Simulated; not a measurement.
# What sets the Ta vacancy content of TaN

Method: DFT PBE, scalar-relativistic, plane waves, PAW.

Cutoff 420 eV; k points 6×6×6 on the computed 23-atom cell (Γ-centred); Gaussian smearing, width 0.10 eV; no spin polarisation.

The ordered crystal (P-6m2, 10.92 Å³/atom, no gap on the mesh), relaxed at this level:

```cif
data_structure
_symmetry_space_group_name_H-M 'P 1'
_symmetry_Int_Tables_number 1
_cell_length_a 2.9502
_cell_length_b 2.9502
_cell_length_c 2.8978
_cell_angle_alpha 90.000
_cell_angle_beta 90.000
_cell_angle_gamma 120.000
_cell_volume 21.84
loop_
_atom_site_label
_atom_site_type_symbol
_atom_site_fract_x
_atom_site_fract_y
_atom_site_fract_z
_atom_site_occupancy
Ta1 Ta 0.33333 0.66667 0.50000 1
N1 N 0.00000 0.00000 0.00000 1
```

The crystal stands on its own mesh of 18×18×14. The changed cells were relaxed on coarser meshes and computed once more on meshes like the one named, which can leave forces up to 0.25 eV/Å.

The crystal forms from the elements' standard states with -1.133 eV/atom, or -2.27 eV per Ta. From a supercell of 24 atoms neutral Ta atoms were removed at random and the cells relaxed:

```csv
Ta removed,"energy a vacancy, Ta-rich (eV)",volume / perfect,gap on mesh (eV)
1,3.24,0.985,0.00
2,2.75,0.966,0.00
```

Problem. Over what range can the formation energy of the neutral Ta vacancy move?

Solution. With k vacancies in the cell, E_v = [E(defect cell) − E(perfect cell)]/k + μ(Ta). With μ counted from the standard state, the compound is stable against the two elements for -2.27 eV ≤ Δμ ≤ 0, so for the most dilute cell E_v runs from 3.24 eV (Ta-rich) to 3.24 − 2.27 = 0.97 eV (N-rich). At 1000 K the site fraction 1/[1 + exp(E_v/k_BT)] spans 5e-17 to 1e-5. Other phases of the two elements can narrow the range. Vacancies of N, antisites and interstitials weren't computed and can be far cheaper. Even the most dilute cell lacks 8.3 % of its Ta, far from an isolated defect.

With 2 vacancies the cost is 2.75 eV each against 3.24 eV: in these draws vacancies lower each other's cost, a drive to cluster or to part into a phase poorer in Ta.

A cell with an odd number of electrons, run without spin, has no gap by construction; a spin-polarised state may open one and lie lower.

Spin-orbit coupling is left out, which matters for the bands of heavy elements. Spin polarisation was left out, and a magnetic state may lie lower.

Cost: 5 runs of about 10 core-minutes in all (earlier runs that led there not counted), on AMD EPYC 9R45 (Zen 5) (shared hosts).